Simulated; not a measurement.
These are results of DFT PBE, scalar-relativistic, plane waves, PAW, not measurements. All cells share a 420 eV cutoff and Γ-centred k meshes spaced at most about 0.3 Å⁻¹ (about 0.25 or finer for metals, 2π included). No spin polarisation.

Each guess is relaxed in cell and atoms at zero pressure, on a coarse mesh first where it starts far from rest and then on a converged one. The steps can't lower the symmetry of the start, but it can rise. Energies are static (0 K, no zero-point motion).

This guess for BeAu isn't its lowest structure:

```
Be Au
1.0
     2.42065    0.00000    0.00000
    -1.21032    2.09634    0.00000
     0.00000    0.00000    5.64835
Be Au
1 1
Direct
  0.00000 0.00000 0.00000
  0.00000 0.00000 0.50000
```

Q: Where does the relaxation end?

A: P6/mmm at 14.3 Å³/atom → P6/mmm at 15.6 Å³/atom. Conventional cell: a = 2.768 Å, c = 4.692 Å. Be has 2 Au at 2.35 Å and 6 Be at 2.77 Å; Au is surrounded by 2 Be at 2.35 Å and 6 Au at 2.77 Å.

```cif
data_structure
_symmetry_space_group_name_H-M 'P6/mmm'
_symmetry_Int_Tables_number 191
_cell_length_a 2.7685
_cell_length_b 2.7685
_cell_length_c 4.6918
_cell_angle_alpha 90.000
_cell_angle_beta 90.000
_cell_angle_gamma 120.000
_cell_volume 31.14
loop_
_atom_site_label
_atom_site_type_symbol
_atom_site_symmetry_multiplicity
_atom_site_Wyckoff_symbol
_atom_site_fract_x
_atom_site_fract_y
_atom_site_fract_z
_atom_site_occupancy
Be1 Be 1 a 0.00000 0.00000 0.00000 1
Au1 Au 1 b 0.00000 0.00000 0.50000 1
```

Q: How far does this end lie above the lowest form of BeAu relaxed in the same way, and what is that form?

A: It lies 0.66 eV/atom above the lowest of the 6 forms computed, a structure that the Crystallography Open Database (COD) lists, of the FeSi (B20) type. Space group P2_13 (No. 198), cubic, a = 4.713 Å. Be is surrounded by 7 Au at 2.51–2.53 Å and 6 Be at 2.91 Å; Au has 7 Be at 2.51–2.53 Å and 6 Au at 2.91 Å. That form has 13.1 Å³/atom and no gap on its mesh, nor has the guess's end. Counting all near atoms (those within 1.25 times the shortest distance at each site; a plus sign parts nearer from farther groups), the guess's end has Be 2+6, Au 2+6 and the lowest form has Be 7+6, Au 7+6.

These runs have no spin–orbit coupling, which can matter for Au. Some candidate types were left out of the draw beforehand, so a known form may be missing.
